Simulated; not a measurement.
# ZrN (Fm-3m) in the unnamed code: further runs, part 2 of 2

The unnamed code. Earlier steps stand in the parts before.

**4. Single point, PBE+D3(BJ)-ATM, collinear spin, ferromagnetic start, 11.44 Å³/atom (volume scaled by 0.94)**

The input, input.yaml:

```yaml
crystal:
  lattice:
    - [0.0, 2.25304805, 2.25304805]
    - [2.25304805, 0.0, 2.25304805]
    - [2.25304805, 2.25304805, 0.0]
  atoms:
    - { symbol: Zr, position: [0.5, 0.5, 0.5], spin: 0.5 }
    - { symbol: "N", position: [0.0, 0.0, 0.0] }
hamiltonian:
  xc: pbe
  pseudopotentials: { kind: paw, source: jth }
  dispersion: d3bjatm
magnetization:
  spin_polarized: true
kpoints:
  mp_grid: { grid: [10, 10, 10] }
scf:
  occupations: { method: gaussian, width: 0.02 }
output:
  forces: true
  stress: true
  eigenvalues: true
```

Potentials or basis: JTH PAW.

Started as:

```sh
$ dft run input.yaml --threads 1 --pin off --max-ram 2560MiB --backend cpu --events-out ev --progress --plain --runs-dir out
```

Log:

```text
Warning: the checks of this Zr dataset prove no rule for summing its radial tables, as where they were carried onto another mesh than they were made on, and Gregory's rule is taken, under which a leading mesh point left out moves its sums only by what lay on the interval it spanned. That does not make them correct, and they differ from Quantum ESPRESSO's on this file; a re-export a fraction of a mesh step off can move them. hamiltonian.pseudopotentials.radial_quadrature: simpson_from_first_knot sums it by `pw.x`'s rule; on a PAW file no value gives `pw.x`'s numbers. What more to know: hamiltonian.pseudopotentials.radial_quadrature, in the input reference
Warning: the checks of this N dataset prove no rule for summing its radial tables, as where they were carried onto another mesh than they were made on, and Gregory's rule is taken, under which a leading mesh point left out moves its sums only by what lay on the interval it spanned. That does not make them correct, and they differ from Quantum ESPRESSO's on this file; a re-export a fraction of a mesh step off can move them. hamiltonian.pseudopotentials.radial_quadrature: simpson_from_first_knot sums it by `pw.x`'s rule; on a PAW file no value gives `pw.x`'s numbers. What more to know: hamiltonian.pseudopotentials.radial_quadrature, in the input reference
Warning: RAYON_NUM_THREADS=1 ignored (pool sized by the plan → 1); use --threads N
Engine: dft, aarch64-unknown-linux-gnu
Pseudopotentials: kind: paw
Pseudopotential: Zr, paw, valence charge 12, recommended cutoff 990 eV (normal), Zr.paw
Pseudopotential: N, paw, valence charge 5, recommended cutoff 1320 eV (normal), N.paw
Functional definition: PBE
  parameter kappa = 0.804
  parameter beta = 0.06672455060314922
  exchange = pbe_x(kappa = kappa, mu = beta*pi^2/3)
  correlation = pbe_c(beta = beta)
Crystal: 2 atoms, lattice volume = 22.874 Å³
Basis set: ecut = 1320 eV, 2445 PW (Γ), exchange–correlation on 80×80×80 points (8 copies of the dense FFT grid, shifted against one another)
Bands: 13, of which v1, the nominal top of the filled ones, is band 9 counted from 1 (8 counted from 0)
Symmetry: 48 space group operations
Space group: Fm-3m (ITA 225), of the structure as read, at distance tolerance 2.8e-5 Å
Magnetic group: BNS 225.116 (UNI 1618), of the structure as read, at distance tolerance 2.8e-5 Å
k-points: 47 of 1000
Non-local potential: Zr, projectors of the file, l = 0: 2, l = 1: 2, l = 2: 2
Non-local potential: N, projectors of the file, l = 0: 2, l = 1: 2
PAW form: soft (Blöchl's): semilocal exchange-correlation on the pseudo side does not see the compensation charge
PAW one-centre angular grid: Zr, 590 points (default); XC on 64 Gauss nodes
PAW one-centre angular grid: N, 110 points (default); XC on 64 Gauss nodes
Initial density: superposition of atomic densities (chi_scale 0.1, normalization cell, long waves kept (reshape's long-wave potential 0.00 eV rms))
Starting moments: Σ|m| = 0.5 μB on 1 of 2 sites
Initial wavefunctions: pseudopotential atomic-orbital guess
Functional: x = pbe(κ = 0.804, μ = 0.2195149727645171), c = pbe(β = 0.06672455060314922)
SCF iter   1: F=—  HF=-4568.277347 eV  |F-HF|=—  |Δ(HF+E_count)|=         —  Δρ=4.59e-2 (↑4.59e-2 ↓4.05e-2)  dr2=2.20e0  dr2_m=2.73e-2  M=0.069 μB ∫|m|=0.090 μB  β_m=0.30  ethr=3.10e-3  ⟨swp⟩=8.4  Hψ=9728  notcnv=0
Mixer restart at iter 1: flushing history
preconditioner: auto → none  [metal: Δε(μ)=0.009 eV  Ē_g=19.089 eV  σ=0.020 eV  W_gap=0.24  n_scr=8 (ndim 8)  ℏωp=30.1 eV  f_vac=0.000  D(μ)=0.96/eV (n_scr^D=8)  sad-step TF]
SCF iter   2: F=—  HF=-4568.122763 eV  |F-HF|=—  |Δ(HF+E_count)|=   1.55e-1  Δρ=2.80e-2 (↑2.80e-2 ↓2.33e-2)  dr2=7.53e-1  dr2_m=1.21e-2  M=0.084 μB ∫|m|=0.095 μB  β_m=0.50  ethr=3.10e-3  ⟨swp⟩=2.0  Hψ=2366  notcnv=0  defer=42
SCF iter   3: F=—  HF=-4568.024942 eV  |F-HF|=—  |Δ(HF+E_count)|=   9.78e-2  Δρ=8.15e-3 (↑8.15e-3 ↓7.47e-3)  dr2=2.19e-2  dr2_m=1.73e-3  M=0.045 μB ∫|m|=0.050 μB  β_m=0.64  ethr=3.10e-3  ⟨swp⟩=2.2  Hψ=1984  notcnv=0  defer=42
SCF iter   4: F=—  HF=-4568.023491 eV  |F-HF|=—  |Δ(HF+E_count)|=   1.45e-3  Δρ=1.31e-3 (↑1.31e-3 ↓1.10e-3)  dr2=3.32e-4  dr2_m=1.59e-4  M=0.020 μB ∫|m|=0.022 μB  β_m=0.67  ethr=1.29e-4  ⟨swp⟩=2.7  Hψ=2426  notcnv=0  defer=42
SCF iter   5: F=—  HF=-4568.023876 eV  |F-HF|=—  |Δ(HF+E_count)|=   3.85e-4  Δρ=4.90e-4 (↑3.44e-4 ↓4.90e-4)  dr2=2.53e-5  dr2_m=3.12e-5  M=0.010 μB ∫|m|=0.011 μB  β_m=0.83  ethr=1.95e-6  ⟨swp⟩=2.4  Hψ=2237  notcnv=0  defer=42
SCF iter   6: F=—  HF=-4568.023961 eV  |F-HF|=—  |Δ(HF+E_count)|=   8.55e-5  Δρ=1.50e-4 (↑1.50e-4 ↓1.16e-4)  dr2=7.42e-6  dr2_m=1.81e-6  M=0.003 μB ∫|m|=0.003 μB  β_m=0.92  ethr=1.49e-7  ⟨swp⟩=2.4  Hψ=2096  notcnv=0  defer=42
SCF iter   7: F=—  HF=-4568.023966 eV  |F-HF|=—  |Δ(HF+E_count)|=   4.52e-6  Δρ=2.47e-5 (↑2.26e-5 ↓2.47e-5)  dr2=2.53e-7  dr2_m=5.71e-8  M=0.001 μB ∫|m|=0.001 μB  β_m=0.95  ethr=4.37e-8  ⟨swp⟩=2.0  Hψ=1754  notcnv=0  defer=42
SCF iter   8: F=—  HF=-4568.023966 eV  |F-HF|=—  |Δ(HF+E_count)|=   1.23e-7  Δρ=5.41e-6 (↑4.37e-6 ↓5.41e-6)  dr2=2.93e-10  dr2_m=4.91e-9  M=0.000 μB ∫|m|=0.000 μB  β_m=0.98  ethr=1.49e-9  ⟨swp⟩=2.4  Hψ=1932  notcnv=0  defer=42
SCF iter   9: F=—  HF=-4568.023966 eV  |F-HF|=—  |Δ(HF+E_count)|=   9.42e-9  Δρ=1.01e-6 (↑1.01e-6 ↓7.36e-7)  dr2=7.97e-11  dr2_m=1.28e-10  M=-0.000 μB ∫|m|=0.000 μB  β_m=0.99  ethr=1.72e-12  ⟨swp⟩=3.3  Hψ=2851  notcnv=0  defer=42
SCF iter  10: F=-4568.023966 eV  HF=-4568.023966 eV  |F-HF|=6.37e-12  |Δ(HF+E_count)|=  8.09e-11  Δρ=1.60e-7 (↑1.60e-7 ↓8.47e-8)  dr2=8.40e-12  dr2_m=1.13e-12  M=-0.000 μB ∫|m|=0.000 μB  ethr=1.00e-12  ⟨swp⟩=4.0  Hψ=4596  notcnv=0
SCF 1 converged in 10 iterations: F = -4568.023966 eV  dr2 = 8.40e-12
WARN: the starting moments were not kept: the SCF closed with an absolute magnetisation of 1.3e-6 μB, where they sum to 0.5 μB in size (1 site). That is at most 0.1 of that sum. Measured as dr2_m measures the in/out step, that magnetisation stands 2.7e-13 eV from none, at or under the dr2_threshold of 1.0e-7 eV: it is no larger than a step whose dr2_m would equal this threshold. The system may hold no moment; this SCF shows only that its start led to no more than that. To try another start: raise the starting moments (crystal.atoms[].spin, magnetization.per_species, magnetization.initial_magnetization, or on a non-collinear deck that types none of these the spinor_matrix: blocks that start its atoms; where the total moment is fixed, keep their sum and leave initial_magnetization as it is; typed ones take the place of any that the run laid by itself, positive ones on a crystal's lanthanoids without a Hubbard term where scf.initial_density.shell_occupations: [] is typed) or, if the notice of its spin-set hold's release reads "site moments contracting" or "site moments show no strong build", lengthen the hold (scf.mixing.spin_hold: { on: { confirm: 4 } }). Each may lead to a state that holds a moment. A second SCF, from the converged charge density, with the starting moments and any scf.initial_density.shell_occupations laid on it anew, would have followed, and was not run: the deck does not ask for one (magnetization.retry_lost_moments is false, the default). To let it run, set magnetization.retry_lost_moments: true and run the deck again, where that key's refused combinations let it; where memory then withholds it, that run's warning says so.
SCF converged after 10 iterations
Magnetization: -0.0000 μB (8.5000 up, 8.5000 down)
Absolute magnetization: 0.0000 μB (∫|ρ↑−ρ↓|, with the PAW one-centre terms)
Spin contamination: 0.0000 ħ² per cell (⟨S²⟩ above its minimum at these occupations)
Per-site moments (μB) at R_I (Å): [(-4.0298549565457526e-7, 0.929382320625), (1.3239393874993595e-7, 0.929382320625)]
Free energy (F): -4568.023966 eV
Harris-Foulkes:  -4568.023966 eV  (|F-HF|=6.37e-12)
Internal energy: -4568.023695 eV  (E = F + TS)
E sigma→0 (E₀):  -4568.023831 eV
Entropy (-TS):   -0.000271 eV (-0.135 meV/atom)
Fermi energy:    18.557686 eV
--- Per-component energies (eV) ---
  E_band       = -12.004759
  E_kinetic    = 497.513588
  E_local      = -880.915633  (includes V_loc(G=0)·N_el)
  E_nonlocal   = 387.744876
  E_hartree    = 190.292966
  E_xc         = -260.897717
  E_vxc        = -299.907057  (∫ρ·V_xc dr)
  E_paw        = -3053.970465  (= ΣΔE_a)
  E_vpaw       = -97.026491  (= ΣTr[D̂ρ^β])
  E_aug_tail   = 0.000011  (compensation charges beyond the density's cutoff)
  E_ewald      = -1446.979539
  E_disp       = -0.811782  (pairwise vdW)
  E_smearing   = -0.000271  (= −TS)
  E_closure    = 0.000000  (closes the sum)
  Σ components = -4568.023966   (vs F -4568.023966, Δ=0.00e0)
--- Forces (eV/Å), atoms counted from 1 ---
  atom   1  Zr     0.00000000    -0.00000000     0.00000000
  atom   2  N     -0.00000000     0.00000000     0.00000000
  max |Σ_I F_I| component: 4.34e-30 eV/Å
--- Stress (GPa, compression-positive) ---
       10.907327      -0.000000      -0.000000
        0.000000      10.907327      -0.000000
        0.000000       0.000000      10.907327
  P = ⅓ Tr σ = 10.9073 GPa (109.073 kbar)
--- Band table (eV; the first three rows and the last of 94) ---
  k-point 0 ↑: bands = ["-30.9314", "-8.4973", "-8.4973", "-8.4973", "2.0077", "15.7758", "15.7758", "15.7758", "18.0976", "18.0976", "18.0976", "20.2188", "20.2188"]
  k-point 1 ↑: bands = ["-30.9147", "-8.6485", "-8.5078", "-8.5078", "2.2355", "14.9677", "15.2033", "15.2033", "18.3755", "18.4075", "18.4075", "20.9756", "20.9756"]
  k-point 2 ↑: bands = ["-30.8706", "-9.0230", "-8.5353", "-8.5353", "2.8264", "13.4692", "14.1907", "14.1907", "18.8619", "19.1699", "19.1699", "22.6331", "22.6331"]
  k-point 46 ↓: bands = ["-30.6952", "-9.3742", "-9.1650", "-8.9986", "3.1129", "13.0753", "13.7486", "13.7556", "18.5183", "20.6977", "23.4370", "23.5456", "24.8298"]
```

Run time: 11 s. Hardware: 1 thread of Arm Neoverse V1, shared host; peak memory 0.45 GiB.

What came out:

```
Free energy            : -4568.0240 eV
Pressure               : 10.9 GPa
Band gap on the k mesh : none (metal or under the smearing width)
Net moment             : 0.00 μB per cell
Absolute moment        : 0.00 μB per cell
```

Caveat: pairwise dispersion overbinds metals, which lowers pressure and volume; the starting moments weren't kept.

**5. Single point, PBE+D3(BJ)-ATM, collinear spin, ferromagnetic start, 11.68 Å³/atom (volume scaled by 0.96)**

Changes to input.yaml since step 4:

```diff
@@ -2,5 +2,5 @@
   lattice:
-    - [0.0, 2.25304805, 2.25304805]
-    - [2.25304805, 0.0, 2.25304805]
-    - [2.25304805, 2.25304805, 0.0]
+    - [0.0, 2.2689151084, 2.2689151084]
+    - [2.2689151084, 0.0, 2.2689151084]
+    - [2.2689151084, 2.2689151084, 0.0]
   atoms:
@@ -22 +22,5 @@
   eigenvalues: true
+  write_density: true
+  write_potential: true
+  elf: true
+  volumetric_format: npy
```

Started as:

```sh
$ dft run input.yaml --threads 1 --pin off --max-ram 2560MiB --backend cpu --events-out ev --progress --plain --runs-dir out
```

It took 13 s on 1 thread of Arm Neoverse V1, shared host; peak memory 0.44 GiB.

The run converged. Its results:

* Free energy: -4568.0475 eV
* Pressure: 4.7 GPa
* Band gap on the k mesh: none (metal or under the smearing width)
* Net moment: 0.00 μB per cell
* Absolute moment: 0.00 μB per cell

Caveat: pairwise dispersion overbinds metals, which lowers pressure and volume; the starting moments weren't kept.

**6. Single point, PBE+D3(BJ)-ATM, collinear spin, ferromagnetic start, 11.92 Å³/atom (volume scaled by 0.98)**

Changes to input.yaml since step 5:

```diff
@@ -2,5 +2,5 @@
   lattice:
-    - [0.0, 2.2689151084, 2.2689151084]
-    - [2.2689151084, 0.0, 2.2689151084]
-    - [2.2689151084, 2.2689151084, 0.0]
+    - [0.0, 2.2845632933, 2.2845632933]
+    - [2.2845632933, 0.0, 2.2845632933]
+    - [2.2845632933, 2.2845632933, 0.0]
   atoms:
@@ -22,5 +22 @@
   eigenvalues: true
-  write_density: true
-  write_potential: true
-  elf: true
-  volumetric_format: npy
```

Potentials or basis: JTH PAW.

Started as:

```sh
$ dft run input.yaml --threads 1 --pin off --max-ram 2560MiB --backend cpu --events-out ev --progress --plain --runs-dir out
```

Run time: 11 s. Hardware: 1 thread of Arm Neoverse V1, shared host; peak memory 0.45 GiB.

It converged, with:

```yaml
Free_energy: -4568.0533 eV
Pressure: -0.8 GPa
Band_gap_on_the_k_mesh: none (metal or under the smearing width)
Net_moment: 0.00 μB per cell
Absolute_moment: 0.00 μB per cell
```

Caveat: pairwise dispersion overbinds metals, which lowers pressure and volume; the starting moments weren't kept.

**7. Single point, PBE+D3(BJ)-ATM, collinear spin, ferromagnetic start, 12.17 Å³/atom**

Changes to input.yaml since step 6:

```diff
@@ -2,5 +2,5 @@
   lattice:
-    - [0.0, 2.2845632933, 2.2845632933]
-    - [2.2845632933, 0.0, 2.2845632933]
-    - [2.2845632933, 2.2845632933, 0.0]
+    - [0.0, 2.3, 2.3]
+    - [2.3, 0.0, 2.3]
+    - [2.3, 2.3, 0.0]
   atoms:
@@ -22 +22,5 @@
   eigenvalues: true
+  write_density: true
+  write_potential: true
+  elf: true
+  volumetric_format: npy
```

Started as:

```sh
$ dft run input.yaml --threads 1 --pin off --max-ram 2560MiB --backend cpu --events-out ev --progress --plain --runs-dir out
```

Run time: 13 s. Hardware: 1 thread of Arm Neoverse V1, shared host; peak memory 0.45 GiB.

The run converged. Its results:

- Free energy: -4568.0431 eV
- Pressure: -5.8 GPa
- Band gap on the k mesh: none (metal or under the smearing width)
- Net moment: 0.00 μB per cell
- Absolute moment: 0.00 μB per cell

Caveat: pairwise dispersion overbinds metals, which lowers pressure and volume; the starting moments weren't kept.

**8. Single point, PBE+D3(BJ)-ATM, collinear spin, ferromagnetic start, 12.41 Å³/atom (volume scaled by 1.02)**

Changes to input.yaml since step 7:

```diff
@@ -2,5 +2,5 @@
   lattice:
-    - [0.0, 2.3, 2.3]
-    - [2.3, 0.0, 2.3]
-    - [2.3, 2.3, 0.0]
+    - [0.0, 2.315232232, 2.315232232]
+    - [2.315232232, 0.0, 2.315232232]
+    - [2.315232232, 2.315232232, 0.0]
   atoms:
```

Started as:

```sh
$ dft run input.yaml --threads 1 --pin off --max-ram 2560MiB --backend cpu --events-out ev --progress --plain --runs-dir out
```

Wall time 14 s (1 thread of Arm Neoverse V1, shared host); peak memory 0.45 GiB.

It converged, with:

```
Free energy            : -4568.0186 eV
Pressure               : -10.3 GPa
Band gap on the k mesh : none (metal or under the smearing width)
Net moment             : 0.00 μB per cell
Absolute moment        : 0.00 μB per cell
```

Caveat: pairwise dispersion overbinds metals, which lowers pressure and volume; the starting moments weren't kept.

**9. Single point, PBE+D3(BJ)-ATM, collinear spin, ferromagnetic start, 12.65 Å³/atom (volume scaled by 1.04)**

Changes to input.yaml since step 8:

```diff
@@ -2,5 +2,5 @@
   lattice:
-    - [0.0, 2.315232232, 2.315232232]
-    - [2.315232232, 0.0, 2.315232232]
-    - [2.315232232, 2.315232232, 0.0]
+    - [0.0, 2.3302666288, 2.3302666288]
+    - [2.3302666288, 0.0, 2.3302666288]
+    - [2.3302666288, 2.3302666288, 0.0]
   atoms:
@@ -22,5 +22 @@
   eigenvalues: true
-  write_density: true
-  write_potential: true
-  elf: true
-  volumetric_format: npy
```

Potentials or basis: JTH PAW.

Started as:

```sh
$ dft run input.yaml --threads 1 --pin off --max-ram 2560MiB --backend cpu --events-out ev --progress --plain --runs-dir out
```

Run time: 12 s. Hardware: 1 thread of Arm Neoverse V1, shared host; peak memory 0.46 GiB.

Results (log left out):

| Item | Value |
| --- | --- |
| Free energy | -4567.9812 eV |
| Pressure | -14.3 GPa |
| Band gap on the k mesh | none (metal or under the smearing width) |
| Net moment | 0.00 μB per cell |
| Absolute moment | 0.00 μB per cell |

Caveat: pairwise dispersion overbinds metals, which lowers pressure and volume; the starting moments weren't kept.

**10. Single point, PBE+D3(BJ)-ATM, collinear spin, ferromagnetic start, 12.90 Å³/atom (volume scaled by 1.06)**

Changes to input.yaml since step 9:

```diff
@@ -2,5 +2,5 @@
   lattice:
-    - [0.0, 2.3302666288, 2.3302666288]
-    - [2.3302666288, 0.0, 2.3302666288]
-    - [2.3302666288, 2.3302666288, 0.0]
+    - [0.0, 2.3451094916, 2.3451094916]
+    - [2.3451094916, 0.0, 2.3451094916]
+    - [2.3451094916, 2.3451094916, 0.0]
   atoms:
@@ -22 +22,5 @@
   eigenvalues: true
+  write_density: true
+  write_potential: true
+  elf: true
+  volumetric_format: npy
```

Started as:

```sh
$ dft run input.yaml --threads 1 --pin off --max-ram 2560MiB --backend cpu --events-out ev --progress --plain --runs-dir out
```

Wall time 15 s (1 thread of Arm Neoverse V1, shared host); peak memory 0.45 GiB.

Results (log left out):

```
Free energy            : -4567.9324 eV
Pressure               : -17.8 GPa
Band gap on the k mesh : none (metal or under the smearing width)
Net moment             : 0.00 μB per cell
Absolute moment        : 0.00 μB per cell
```

Caveat: pairwise dispersion overbinds metals, which lowers pressure and volume; the starting moments weren't kept.

**11. Equation of state, PBE+D3(BJ)+ATM, collinear spin, ferromagnetic start**

This step only gathers the single runs of the series.

Results:

```yaml
Equilibrium_volume: 11.89 Å³/atom
Bulk_modulus: 261 GPa
Pressure_derivative_of_the_bulk_modulus: 4.3
```

Energy against volume, from the lowest point:
```csv
volume (Å³/atom),energy (meV/atom)
11.437,14.67
11.680,2.89
11.924,0.00
12.167,5.10
12.410,17.35
12.654,36.03
12.897,60.46
```

**12. The reference run**

An earlier run on the cell as given: functional PBE; potentials or basis unnamed-code PAW; cutoff 420 eV (not typed: the program's choice for these potentials); k mesh 10 × 10 × 10; occupations fermi-dirac, width 0.05 eV; no spin polarisation.

- Pressure: -0.8 GPa
- Band gap on the k mesh: none (metal or under the smearing width)

**13. Summary**

| task | level | potentials or basis | spin | U | cell | cutoff (eV) | smearing | hubbard projectors | double counting | other keys | gap on the mesh (eV) | pressure (GPa) |
| --- | --- | --- | --- | --- | --- | --- | --- | --- | --- | --- | --- | --- |
| projected density of states | PBE | unnamed-code PAW | SOC, no magnetisation | - | volume scaled by 0.8 | 420 | gaussian 0.05 eV | - | - | scf.mixing.algorithm = anderson; scf.mixing.beta = 0.5; … | none | 87.5 |
| density of states | RPBE+D3(BJ)+U | unnamed-code PAW polarizable | off | Zr d U = 2.0 eV | as given | 420 | methfessel-paxton 0.05 eV | atomic | amf | scf.occupations.method = methfessel_paxton; … | none | -34.6 |
| equation of state | PBE+D3(BJ)+ATM | JTH PAW | collinear, ferromagnetic start | - | as given | 1320 | gaussian 0.02 eV | - | - | - | - | - |
| single point | PBE | unnamed-code PAW | off | - | as given | 420 | fermi-dirac 0.05 eV | - | - | - | none | -0.8 |

Alike in all rows: k mesh 10 × 10 × 10.

Caveats: the pressure on the cell as given is tens of GPa (some runs); U without spin polarisation on a metal has little footing (some runs); pairwise dispersion overbinds metals, which lowers pressure and volume (some runs); the PAW data sets come from PBE, with cores solved anew for the run's functional, which leaves a small shift of forces and pressure (some runs).

Total energies depend on the potentials used, so only differences within one code and one set of settings carry meaning.
